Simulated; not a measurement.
## YPd3: pressure and energy less free atoms against volume per atom

Results calculated with an electronic-structure code, not measured. Periodic Kohn-Sham DFT of a crystal at fixed atoms; pressure and stress are positive in compression; the energy is the free energy less that of spherical unpolarised free atoms; site moments are those in the method's own spheres, positive along +z.

Cell of the first row (space group Pm-3m, No. 221):
```
CELL_PARAMETERS angstrom
3.98500 0.00000 0.00000
0.00000 3.98500 0.00000
0.00000 0.00000 3.98500
ATOMIC_POSITIONS crystal
Y 0.00000 0.00000 0.00000
Pd 0.00000 0.50000 0.50000
Pd 0.50000 0.00000 0.50000
Pd 0.50000 0.50000 0.00000
```

Settings of every row: method all-electron LAPW; functional LDA; relativity scalar; k mesh 8x8x8; filling fermi-dirac; smearing width 0.05 eV; basis error target 1 meV/atom; nucleus gaussian.

Atom start moment: 0 on all atoms.

| row | volume per atom (Å³) | pressure (GPa) | energy less free atoms (eV/atom) |
| --- | --- | --- | --- |
| 1 | 15.82 | 3.9 | -5.974 |
| 2 | 16.157 | 0.284 | -5.9783 |
| 3 | 16.493 | -2.916 | -5.9755 |
| 4 | 16.662 | -4.377 | -5.9716 |
| 5 | 16.83 | -5.752 | -5.9663 |
| 6 | 16.998 | -7.046 | -5.9596 |
| 7 | 17.167 | ? | ? |
| 8 | 17.503 | -10.486 | -5.9318 |
| 9 | 17.84 | -12.449 | -5.9076 |

Question: what pressure and energy less free atoms should row 7 give?

Worked fit of pressure. Take u = (V_r/V)^(2/3) − 1 with V_r = 16.746 Å³ an atom, which is twice the finite (Eulerian) strain; such expansions in the strain, on which the Birch-Murnaghan equation of state is built, carry the rest volume and the bulk modulus. The shown rows have u = 0.03865, 0.02416, 0.0102, 0.00336, -0.00333, -0.00991, -0.02905, -0.04131. Least squares give pressure = −5.0771 + 205.213 × u + 674.56 × u² + 654 × u³ GPa; a parabola predicts inner rows, each left out in turn, worse (root mean square 0.01 against 0.0026 GPa). The rows lie off it by 0.000, 0.000, -0.003, 0.003, 0.001, -0.001, -0.001, 0.000. The pressure vanishes at u = 0.0230, or V = 16.19 Å³ an atom, and there the bulk modulus at fixed shape and fractions is B = −V dP/dV = (2/3)(1 + u) dP/du = 162 GPa. The withheld row has u = -0.01642, so the fit gives −5.0771 + 205.213 × (-0.01642) + 674.56 × (-0.01642)² + 654 × (-0.01642)³ = -8.268 GPa.

The calculation gave -8.263 GPa. The fit lies 0.005 GPa (0.031 % of the column's range) below it; its largest miss of a shown row is 0.003 GPa.

Worked fit of energy less free atoms. Take u = (V_r/V)^(2/3) − 1 with V_r = 16.746 Å³ an atom, which is twice the finite (Eulerian) strain; such expansions in the strain, on which the Birch-Murnaghan equation of state is built, carry the rest volume and the bulk modulus. The shown rows have u = 0.03865, 0.02416, 0.0102, 0.00336, -0.00333, -0.00991, -0.02905, -0.04131. Least squares give energy less free atoms = −5.96915 − 0.7952 × u + 17.077 × u² + 6.4 × u³ eV/atom; a parabola predicts inner rows, each left out in turn, worse (root mean square 9.8e-05 against 2.3e-05 eV/atom). All shown rows lie on it to the printed digit. Its lowest point lies at u = 0.0230, or V = 16.18 Å³ an atom, and the curvature there gives the bulk modulus at fixed shape and fractions, B = (4/9)(1 + u)² E″(u)/V = 161 GPa. The withheld row has u = -0.01642, so the fit gives −5.96915 − 0.7952 × (-0.01642) + 17.077 × (-0.01642)² + 6.4 × (-0.01642)³ = -5.9515 eV/atom.

The calculation gave -5.9515 eV/atom. The fit meets it to the printed digit.

Time and hardware: 9 timed runs behind this (inputs of 4 atoms) took 55 to 92 s of wall time each (median 80 s), on one thread of Arm Neoverse V1. Launch command: `dft run input.yaml --threads 1 --pin off --max-ram 4096MiB --backend cpu --events-out ev --progress --plain --runs-dir out`. The hosts were shared, so the times are rough. The program was a development build.
